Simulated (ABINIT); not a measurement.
# FeSi2 (Linzhiite) (P4/mmm) in ABINIT: notebook

The runs below take FeSi2 (Linzhiite) through band structure, with PBEsol.

All numbers are computed with ABINIT 10.8.3 (patched build); they aren't measurements. Logs are shortened: lines on timing, memory, paths and dates and some standing lists are left out, and cuts for length are marked. The log counts tension as positive stress, the text compression.

### 1 The structure

Symmetry: P4/mmm, No. 123, tetragonal system. Conventional cell: a = 2.684 Å, b = 2.684 Å, c = 5.128 Å, α = 90.00°, β = 90.00°, γ = 90.00°. Fe (site symmetry 4/mmm) has 8 Si at 2.35 Å and 4 Fe at 2.68 Å as nearest neighbours. Si (site symmetry 4mm) is surrounded by 4 Fe at 2.35 Å and 5 Si at 2.36 to 2.68 Å.

### 2 Band structure, PBEsol, collinear spin, ferromagnetic start

Contents of run.abi:

```
# Datasets: ground state, then fixed potential
ndtset 2

# Pseudopotentials
pp_dirpath "./"
pseudos "Fe.GGA_PBE-JTH.xml, Si.GGA_PBE-JTH.xml"

# Structure
acell 5.0720249185 5.0720249185 9.6905155671
rprim
     1.0000000000     0.0000000000     0.0000000000
     0.0000000000     1.0000000000     0.0000000000
     0.0000000000     0.0000000000     1.0000000000
ntypat 2
znucl 26 14
natom 3
typat 1 2 2
xcart
     0.0000000000     0.0000000000     0.0000000000
     2.5360124592     2.5360124592     7.0740763640
     2.5360124592     2.5360124592     2.6164392031

# Plane-wave basis
ecut 26.0
pawecutdg 48.0
pawxcdev 0

# Exchange and correlation
ixc -116133

# Bands and occupations
occopt 3
tsmear 0.05 eV

# Spin
nsppol 2
spinat
     0.0000000000     0.0000000000     3.0000000000
     0.0000000000     0.0000000000     0.0000000000
     0.0000000000     0.0000000000     0.0000000000

# SCF cycle
nstep 100

# Output
iomode 3
prtwf 0
prteig 0
prtebands 0
enunit 1
prtden1 1

# Dataset 1
kptopt1 1
ngkpt1 10 10 5
nshiftk1 1
shiftk1 0.0 0.0 0.0
nband1 17
tolvrs1 1.0e-9

# Dataset 2: bands along G-X-M-G-Z-R-A-Z
iscf2 -2
getden2 1
nband2 23
nbdbuf2 4
tolwfr2 1.0e-11
kptopt2 -7
ndivsm2 6
prteig2 1
prtvol2 -3
kptbounds2
     0.0000000000     0.0000000000     0.0000000000
     0.0000000000     0.5000000000     0.0000000000
     0.5000000000     0.5000000000     0.0000000000
     0.0000000000     0.0000000000     0.0000000000
     0.0000000000     0.0000000000     0.5000000000
     0.0000000000     0.5000000000     0.5000000000
     0.5000000000     0.5000000000     0.5000000000
     0.0000000000     0.0000000000     0.5000000000
```

Potentials or basis: JTH PAW PBE v2.0.

Launch:

```
abinit run.abi > log 2>&1
```

run.abo:

```text
.Version 10.8.3 of ABINIT
 DATASET    1 : space group P4/m m m (#123); Bravais tP (primitive tetrag.)
================================================================================
 Values of the parameters that define the memory need for DATASET  1.
     intxc =       0    ionmov =       0      iscf =      17    lmnmax =      18
     lnmax =       6     mgfft =      48  mpssoang =       3    mqgrid =    3023
     natom =       3  nloc_mem =       2    nspden =       2   nspinor =       1
    nsppol =       2      nsym =      16    n1xccc =       1    ntypat =       2
    occopt =       3   xclevel =       2
       mpw =        1604          nfft =       27648          nkpt =          63
 PAW method is used; the additional fine FFT grid is defined by:
   mgfftf=        64    nfftf =     65536
================================================================================
================================================================================

 DATASET    2 : space group P4/m m m (#123); Bravais tP (primitive tetrag.)
================================================================================
 Values of the parameters that define the memory need for DATASET  2.
     intxc =       0    ionmov =       0      iscf =      -2    lmnmax =      18
     lnmax =       6     mgfft =      48  mpssoang =       3    mqgrid =    3023
     natom =       3  nloc_mem =       2    nspden =       2   nspinor =       1
    nsppol =       2      nsym =      16    n1xccc =       1    ntypat =       2
    occopt =       3   xclevel =       2
       mpw =        1600          nfft =       27648          nkpt =          83
 PAW method is used; the additional fine FFT grid is defined by:
   mgfftf=        64    nfftf =     65536
================================================================================
================================================================================

--------------------------------------------------------------------------------
------------- Echo of variables that govern the present computation ------------
--------------------------------------------------------------------------------
 -outvars: echo values of preprocessed input variables --------
            acell      5.0720249185E+00  5.0720249185E+00  9.6905155671E+00 Bohr
              amu      5.58470000E+01  2.80855000E+01
             ecut      2.60000000E+01 Hartree
           enunit           1
           getden1          0
           getden2          1
             iscf1         17
             iscf2         -2
              ixc     -116133
           jdtset        1    2
           kptopt1          1
           kptopt2         -7
         kptrlatt       10    0    0      0   10    0      0    0    5
          kptrlen1     4.84525778E+01
          kptrlen2     3.00000000E+01
            natom           3
            nband1         17
            nband2         23
           nbdbuf1          0
           nbdbuf2          4
           ndtset           2
           ndivsm1          0
           ndivsm2          6
            ngfft          24      24      48
          ngfftdg          32      32      64
             nkpt1         63
             nkpt2         83
           nspden           2
           nsppol           2
            nstep         100
             nsym          16
           ntypat           2
           occopt           3
        pawecutdg      4.80000000E+01 Hartree
         pawxcdev           0
        prtebands           0
           prteig1          0
           prteig2          1
           prtvol1          0
           prtvol2         -3
            prtwf           0
           shiftk1     0.00000000E+00  0.00000000E+00  0.00000000E+00
           shiftk2     5.00000000E-01  5.00000000E-01  5.00000000E-01
          spgroup         123
           spinat      0.0000000000E+00  0.0000000000E+00  3.0000000000E+00
                       0.0000000000E+00  0.0000000000E+00  0.0000000000E+00
                       0.0000000000E+00  0.0000000000E+00  0.0000000000E+00
           tolvrs1     1.00000000E-09
           tolvrs2     0.00000000E+00
           tolwfr1     0.00000000E+00
           tolwfr2     1.00000000E-11
           tsmear      1.83746611E-03 Hartree
            typat      1  2  2
           useylm           1
           xangst      0.0000000000E+00  0.0000000000E+00  0.0000000000E+00
                       1.3419999991E+00  1.3419999991E+00  3.7434399975E+00
                       1.3419999991E+00  1.3419999991E+00  1.3845599991E+00
[... 1630 lines left out ...]
entropy   :   0.00000000E+00
fermie    :   3.81328972E-01
cartesian_stress_tensor: null
pressure_GPa: null
xred      :
- [  0.0000E+00,   0.0000E+00,   0.0000E+00, Fe]
- [  5.0000E-01,   5.0000E-01,   7.3000E-01, Si]
- [  5.0000E-01,   5.0000E-01,   2.7000E-01, Si]
cartesian_forces: null
force_length_stats: {min: null, max: null, mean: null, }
...

 Integrated electronic and magnetization densities in atomic spheres:
 ------------------------------------------------------------------------------------------------------------
 Radius=ratsph(iatom), smearing ratsm=  0.0000. Diff(up-dn)=approximate z local magnetic moment.
    Atom    Radius    up_density   dn_density  Total(up+dn)  Diff(up-dn)
    1 Fe   2.11532     7.387965     7.387967     14.775932    -0.000002
    2 Si   1.90945     0.772031     0.772031      1.544062     0.000000
    3 Si   1.90945     0.772031     0.772031      1.544062     0.000000
 ------------------------------------------------------------------------------------------------------------
  Sum:                 8.932028     8.932030     17.864057    -0.000002
 Total magnetization (from the atomic spheres):               -0.000002
 Total magnetization (exact up - dn):                          0.000000

================================================================================

 ----iterations are completed or convergence reached----

 Mean square residual over all n,k,spin=   72.591E-13; max=  99.947E-13
 reduced coordinates (array xred) for    3 atoms
       0.000000000000      0.000000000000      0.000000000000
       0.500000000000      0.500000000000      0.730000000002
       0.500000000000      0.500000000000      0.269999999998

 cartesian coordinates (angstrom) at end:
    1      0.00000000000000     0.00000000000000     0.00000000000000
    2      1.34199999909074     1.34199999909074     3.74343999747676
    3      1.34199999909074     1.34199999909074     1.38455999905442
 length scales=  5.072024918500  5.072024918500  9.690515567100 bohr
              =  2.683999998181  2.683999998181  5.127999996531 angstroms
 Eigenvalues (   eV  ) for nkpt=  83  k points, SPIN UP:
 kpt#   1, nband= 23, wtk=  1.00000, kpt=  0.0000  0.0000  0.0000 (reduced coord)
 -76.44485  -42.69468  -42.69468  -42.56693   -3.61463    1.13376    2.37530    6.76512
   8.72222    8.85217    8.85217    9.73258   14.89714   14.89714   16.78933   17.67678
  18.53753   18.67791   19.94903   19.94903   21.93702   21.93702   24.29089
 kpt#   2, nband= 23, wtk=  1.00000, kpt=  0.0000  0.0455  0.0000 (reduced coord)
 -76.44459  -42.69750  -42.69444  -42.56662   -3.57243    1.16353    2.41563    6.76493
   8.72085    8.81412    8.86024    9.69292   14.39432   14.95853   16.83951   17.96204
  18.17692   18.74372   19.96156   20.37305   21.45548   21.99233   24.48834
 kpt#   3, nband= 23, wtk=  1.00000, kpt=  0.0000  0.0909  0.0000 (reduced coord)
 -76.44383  -42.70572  -42.69371  -42.56571   -3.44616    1.25225    2.53605    6.75703
   8.70315    8.71120    8.88392    9.58116   13.40086   15.13663   16.96621   17.31735
  18.15433   19.38103   19.99884   20.56383   21.04361   22.15607   24.91914
 kpt#   4, nband= 23, wtk=  1.00000, kpt=  0.0000  0.1364  0.0000 (reduced coord)
 -76.44263  -42.71865  -42.69257  -42.56426   -3.23685    1.39800    2.73478    6.71626
   8.52773    8.67576    8.92154    9.41553   12.37197   15.41643   16.32257   17.26349
  18.12999   18.99212   20.05991   20.79765   21.69227   22.42147   25.53742
 kpt#   5, nband= 23, wtk=  1.00000, kpt=  0.0000  0.1818  0.0000 (reduced coord)
[... 300 lines left out ...]
 -76.44269  -42.70576  -42.70489  -42.56436   -2.05150   -1.72009    6.41414    6.80499
   7.68080    8.44223    9.38988    9.39975   12.86395   14.46000   14.64704   15.34165
  15.62458   20.37532   21.41732   22.41723   25.00081   25.33395   25.51484
 kpt#  81, nband= 23, wtk=  1.00000, kpt=  0.0625  0.0625  0.5000 (reduced coord)
 -76.44387  -42.69971  -42.69929  -42.56578   -2.25385   -1.89306    6.28963    6.79274
   7.80635    8.64243    9.11663    9.58368   12.84466   15.20420   15.27320   15.67218
  16.29743   19.17975   20.53053   21.55284   24.67463   26.13972   26.24345
 kpt#  82, nband= 23, wtk=  1.00000, kpt=  0.0313  0.0313  0.5000 (reduced coord)
 -76.44460  -42.69596  -42.69585  -42.56666   -2.37624   -1.99712    6.21059    6.78543
   7.93016    8.76574    8.89859    9.69563   12.83640   15.79125   15.91817   16.04860
  16.87443   18.05510   19.84347   20.84063   24.31936   26.89586   26.93703
 kpt#  83, nband= 23, wtk=  1.00000, kpt=  0.0000  0.0000  0.5000 (reduced coord)
 -76.44485  -42.69468  -42.69468  -42.56696   -2.41720   -2.03185    6.18358    6.78300
   7.98917    8.80732    8.80732    9.73300   12.83421   16.01049   16.01049   16.88316
  17.12589   17.12589   19.56640   20.54219   24.17713   27.26939   27.27947
 Eigenvalues (   eV  ) for nkpt=  83  k points, SPIN DOWN:
 kpt#   1, nband= 23, wtk=  1.00000, kpt=  0.0000  0.0000  0.0000 (reduced coord)
 -76.44485  -42.69469  -42.69469  -42.56693   -3.61463    1.13376    2.37530    6.76511
   8.72222    8.85217    8.85217    9.73258   14.89714   14.89714   16.78933   17.67678
  18.53753   18.67791   19.94903   19.94903   21.93702   21.93702   24.29090
 kpt#   2, nband= 23, wtk=  1.00000, kpt=  0.0000  0.0455  0.0000 (reduced coord)
 -76.44459  -42.69750  -42.69444  -42.56662   -3.57243    1.16353    2.41563    6.76493
   8.72084    8.81412    8.86024    9.69292   14.39432   14.95853   16.83952   17.96205
  18.17692   18.74372   19.96156   20.37305   21.45548   21.99233   24.48835
 kpt#   3, nband= 23, wtk=  1.00000, kpt=  0.0000  0.0909  0.0000 (reduced coord)
 -76.44383  -42.70572  -42.69371  -42.56570   -3.44616    1.25225    2.53605    6.75703
   8.70315    8.71120    8.88392    9.58116   13.40086   15.13663   16.96621   17.31735
  18.15434   19.38104   19.99884   20.56383   21.04361   22.15607   24.91915
 kpt#   4, nband= 23, wtk=  1.00000, kpt=  0.0000  0.1364  0.0000 (reduced coord)
 -76.44263  -42.71865  -42.69257  -42.56426   -3.23684    1.39800    2.73478    6.71626
   8.52773    8.67576    8.92154    9.41553   12.37198   15.41643   16.32257   17.26349
  18.12999   18.99212   20.05991   20.79765   21.69227   22.42147   25.53743
 kpt#   5, nband= 23, wtk=  1.00000, kpt=  0.0000  0.1818  0.0000 (reduced coord)
[... 301 lines left out ...]
   7.68080    8.44223    9.38988    9.39975   12.86395   14.46000   14.64704   15.34165
  15.62458   20.37532   21.41732   22.41723   25.00080   25.33395   25.51484
 kpt#  81, nband= 23, wtk=  1.00000, kpt=  0.0625  0.0625  0.5000 (reduced coord)
 -76.44387  -42.69971  -42.69930  -42.56578   -2.25385   -1.89306    6.28963    6.79273
   7.80635    8.64243    9.11663    9.58368   12.84466   15.20420   15.27320   15.67218
  16.29744   19.17975   20.53053   21.55284   24.67463   26.13973   26.24345
 kpt#  82, nband= 23, wtk=  1.00000, kpt=  0.0313  0.0313  0.5000 (reduced coord)
 -76.44460  -42.69596  -42.69585  -42.56666   -2.37625   -1.99711    6.21059    6.78542
   7.93016    8.76574    8.89859    9.69563   12.83640   15.79125   15.91817   16.04860
  16.87443   18.05510   19.84347   20.84064   24.31936   26.89586   26.93703
 kpt#  83, nband= 23, wtk=  1.00000, kpt=  0.0000  0.0000  0.5000 (reduced coord)
 -76.44485  -42.69469  -42.69469  -42.56696   -2.41720   -2.03184    6.18358    6.78300
   7.98917    8.80732    8.80732    9.73300   12.83421   16.01049   16.01049   16.88316
  17.12589   17.12589   19.56640   20.54220   24.17713   27.26939   27.27947

== END DATASET(S) ==============================================================
================================================================================

 -outvars: echo values of variables after computation  --------
            acell      5.0720249185E+00  5.0720249185E+00  9.6905155671E+00 Bohr
           etotal1    -1.3237712206E+02
            fcart1    -0.0000000000E+00 -0.0000000000E+00 -0.0000000000E+00
                      -0.0000000000E+00 -0.0000000000E+00 -4.5810073402E-03
                      -0.0000000000E+00 -0.0000000000E+00  4.5810073402E-03
           strten1     4.0936825661E-05  4.0936825661E-05  1.0444597822E-04
                       0.0000000000E+00  0.0000000000E+00  0.0000000000E+00
           xangst      0.0000000000E+00  0.0000000000E+00  0.0000000000E+00
                       1.3419999991E+00  1.3419999991E+00  3.7434399975E+00
                       1.3419999991E+00  1.3419999991E+00  1.3845599991E+00
             xred      0.0000000000E+00  0.0000000000E+00  0.0000000000E+00
                       5.0000000000E-01  5.0000000000E-01  7.3000000000E-01
                       5.0000000000E-01  5.0000000000E-01  2.7000000000E-01
 Calculation completed.
```

It took 7.1 min on 1 thread of Intel Xeon 6975P-C (Granite Rapids), shared host; peak memory 0.22 GiB.

Results:

```yaml
Free_energy: -3602.1650 eV
Pressure: -1.8 GPa
Largest_force: 0.236 eV/Å
Band_gap_on_the_k_mesh: none (metal or under the smearing width)
Net_moment: 0.00 μB per cell
Valence_electrons_inside_the_program's_atomic_spheres: Fe 14.78; Si 1.54
```

Forces in eV/Å, atoms in the order of the input:
```
Fe   0.000  0.000  0.000
Si   0.000  0.000 -0.236
Si   0.000  0.000  0.236
```

Stress tensor (GPa, compression positive):
```
-1.20  0.00  0.00
 0.00 -1.20  0.00
 0.00  0.00 -3.07
```

Levels at the corners of the path, in eV from the Fermi level:
Spin up:
| point | band 8 | band 9 | band 10 | band 11 | band 12 | band 13 | band 14 | band 15 | band 16 | band 17 |
| --- | --- | --- | --- | --- | --- | --- | --- | --- | --- | --- |
| Γ | -3.61 | -1.65 | -1.52 | -1.52 | -0.64 | 4.52 | 4.52 | 6.41 | 7.30 | 8.16 |
| X | -4.49 | -3.87 | -3.19 | -2.10 | -1.10 | 0.11 | 1.44 | 2.32 | 8.10 | 8.60 |
| M | -4.49 | -4.49 | -3.21 | -2.25 | 0.16 | 0.40 | 2.62 | 3.01 | 3.01 | 3.46 |
| Γ | -3.61 | -1.65 | -1.52 | -1.52 | -0.64 | 4.52 | 4.52 | 6.41 | 7.30 | 8.16 |
| Z | -3.59 | -2.39 | -1.57 | -1.57 | -0.64 | 2.46 | 5.63 | 5.63 | 6.51 | 6.75 |
| R | -6.26 | -3.16 | -2.46 | -2.09 | -1.11 | 0.59 | 2.29 | 4.90 | 4.94 | 7.87 |
| A | -4.49 | -3.38 | -3.38 | -1.80 | 0.16 | 0.43 | 0.43 | 1.18 | 2.83 | 3.92 |
| Z | -3.59 | -2.39 | -1.57 | -1.57 | -0.64 | 2.46 | 5.63 | 5.63 | 6.51 | 6.75 |
Spin down:
```csv
point,band 9,band 10,band 11,band 12,band 13,band 14,band 15,band 16
Γ,-1.65,-1.52,-1.52,-0.64,4.52,4.52,6.41,7.30
X,-3.87,-3.19,-2.10,-1.10,0.11,1.44,2.32,8.10
M,-4.49,-3.21,-2.25,0.16,0.40,2.62,3.01,3.01
Γ,-1.65,-1.52,-1.52,-0.64,4.52,4.52,6.41,7.30
Z,-2.39,-1.57,-1.57,-0.64,2.46,5.63,5.63,6.51
R,-3.16,-2.46,-2.09,-1.11,0.59,2.29,4.90,4.94
A,-3.38,-3.38,-1.80,0.16,0.43,0.43,1.18,2.83
Z,-2.39,-1.57,-1.57,-0.64,2.46,5.63,5.63,6.51
```

Caveat: the starting moments collapsed, and a magnetic state may lie lower; the PAW data sets were made with another functional, which shifts forces and pressure a little.

[end of part 1 of 2]
